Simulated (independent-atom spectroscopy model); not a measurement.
**Simulated characterisation of Tl₃AsS₃**

Density 7.046 g/cm³ (from a cell in the Crystallography Open Database); formula mass 784 g/mol; mass fractions Tl 78.2 %, As 9.6 %, S 12.3 %.

**Neutron scattering length density.** Computed from tabulated neutron scattering lengths and cross sections; absorption goes as the wavelength, and magnetic scattering is left out.

Wavelength 1.798 Å.

| Item | Value |
| --- | --- |
| Scattering length density | 2.24 × 10⁻⁶ Å⁻² |
| Critical q | 0.0106 Å⁻¹ |
| Absorption coefficient | 0.0886 cm⁻¹ |
| Incoherent coefficient | 0.00385 cm⁻¹ |
| N × coherent cross section (no crystal structure) | 0.203 cm⁻¹ |
| 1/e length, absorption and incoherent | 108 mm |
| X-ray scattering length density at Cu Kα (rₑNΣf₁, Henke) | 47.7 × 10⁻⁶ Å⁻² |

**Ion backscattering.** Simulated ion backscattering from a thin film (Rutherford cross sections with L'Ecuyer screening, mean atomic weights, no energy loss or resonances); ideal resolution, and atoms about as light as the ion give no peak.

Conditions: 3 MeV ⁷Li ions, scattering angle 150°.

| energy (keV) | assignment | relative intensity | kinematic factor | cross section (b/sr) |
| --- | --- | --- | --- | --- |
| 1307 | S | 3.6 | 0.4356 | 0.349 |
| 2113 | As | 5.5 | 0.7043 | 1.59 |
| 2639 | Tl | 100.0 | 0.8797 | 9.57 |
